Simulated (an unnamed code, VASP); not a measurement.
## SnS2 (Berndtite-2T) in VASP and in the unnamed code

```
Sn S
1.0
     3.63900    0.00000    0.00000
    -1.81950    3.15147    0.00000
     0.00000    0.00000    5.86800
Sn S
1 2
Direct
  0.00000 0.00000 0.00000
  0.66667 0.33333 0.75000
  0.33333 0.66667 0.25000
```

Alike in both runs: task single point; functional PBE; k mesh 8 × 8 × 5; occupations gaussian, width 0.05 eV; no spin polarisation.

|  | VASP | unnamed code |
| --- | --- | --- |
| version | VASP 6.6.1 | unnamed code |
| potentials or method | VASP PAW PBE potentials, release 64 (Sn_d_GW, S_GW) | unnamed-code PAW |
| plane-wave cutoff (eV) | 550 | 420 |
| valence electrons in the cell | 26 | 26 |

The unnamed code gave:

* gap on the k mesh at the Fermi level (eV): 1.46
* least direct gap on the mesh (eV): 1.95
* pressure (GPa): 4.3
* largest component of the traceless stress (GPa): 0.26
* rms of the force components (eV/Å): 0.117

**Question.** Which values does VASP return?

**Answer.** gap on the k mesh at the Fermi level (eV): 1.46; least direct gap on the mesh (eV): 1.95; pressure (GPa): 4.2; largest component of the traceless stress (GPa): 0.25; rms of the force components (eV/Å): 0.115.

Atom by atom the forces differ by 0.002 eV/Å (rms over components).

Caveats: spin-orbit coupling is left out, which moves the levels of the heavy elements; this functional lacks dispersion, which binds the layers, so the pressure and a relaxed spacing across them are unreliable; an odd mesh through Γ misses points on the zone boundary, where band edges often lie (VASP); odd divisions of the mesh miss points on the zone boundary, where band edges often lie, so the gap on the mesh can be too wide (unnamed code).

Run times:

- unnamed code: 0.65 s of wall time on 2 threads of an AMD EPYC 9R45 (Zen 5), started by `dft run input.yaml --threads 2 --pin off --max-ram 5632MiB --backend cpu --events-out ev --progress --plain --runs-dir out`.

Each run was timed once on a shared host, so it is rough. A run may also have computed things that aren't shown. The unnamed code was a development build. These times show the scale of the cost.
